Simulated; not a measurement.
LuNi2B2C:

```
CELL_PARAMETERS angstrom
-1.73301 1.73301 5.27319
1.73301 -1.73301 5.27319
1.73301 1.73301 -5.27319
ATOMIC_POSITIONS crystal
Lu 0.00000 0.00000 0.00000
Ni 0.25000 0.75000 0.50000
Ni 0.75000 0.25000 0.50000
C 0.50000 0.50000 0.00000
B 0.64098 0.64098 0.00000
B 0.35902 0.35902 0.00000
```

The cell is a database's computed one.

| Quantity | Value |
| --- | --- |
| Program | unnamed code |
| Task | single point |
| Functional | PBE |
| Potentials or basis | built-in PAW |
| Cutoff | 420 eV (not typed: the program's choice for these potentials) |
| k mesh | 11 × 11 × 11 |
| Occupations | fermi-dirac, width 0.05 eV |
| Spin | collinear spin, ferromagnetic start |
| Starting moments | [0.0, 1.0, 1.0, 0.0, 0.0, 0.0] μB |

On this cell: pressure 0.9 GPa; largest force 0.094 eV/Å; net moment 0.00 μB per cell; band gap on the k mesh none (metal or under the smearing width).

The same run follows on a disturbed copy (atoms moved at random, drawn with an rms of 0.05 Å):

```
CELL_PARAMETERS angstrom
-1.73301 1.73301 5.27319
1.73301 -1.73301 5.27319
1.73301 1.73301 -5.27319
ATOMIC_POSITIONS crystal
Lu 0.98606 0.99729 0.97888
Ni 0.26110 0.75706 0.51596
Ni 0.73971 0.25079 0.49452
C 0.51174 0.50462 0.01880
B 0.64767 0.65572 0.02041
B 0.35559 0.36933 0.00536
```

Question: What does the disturbed cell give?

Answer: The energy (extrapolated to zero smearing) moves by +13.3 meV/atom; pressure 1.5 GPa; largest force 1.112 eV/Å; net moment 0.00 μB per cell; band gap on the k mesh none (metal or under the smearing width).

Forces in eV/Å, atoms in the order of the input:
```
Lu   0.325  0.697 -0.109
Ni  -0.019 -0.643 -0.070
Ni   0.306  0.616  0.214
C   -0.201 -0.638  0.888
B   -0.310 -0.046 -0.311
B   -0.101  0.014 -0.613
```

Stress tensor (GPa, compression positive):
```
 1.83  0.48  0.36
 0.48  0.66 -0.56
 0.36 -0.56  1.93
```

Caveats: spin-orbit coupling is left out, which moves the levels of the heavy elements; the starting moments weren't kept.

Of two timed runs behind this (PBE single point; inputs of 6 atoms), the shorter needed 41 s of wall time and the longer 10 min, on 2 threads of Arm Neoverse V1. Launch command: `dft run input.yaml --threads 2 --pin off --max-ram 5120MiB --backend cpu --events-out ev --progress --plain --runs-dir out`. The hosts were shared, so the times are rough. The program was a development build.
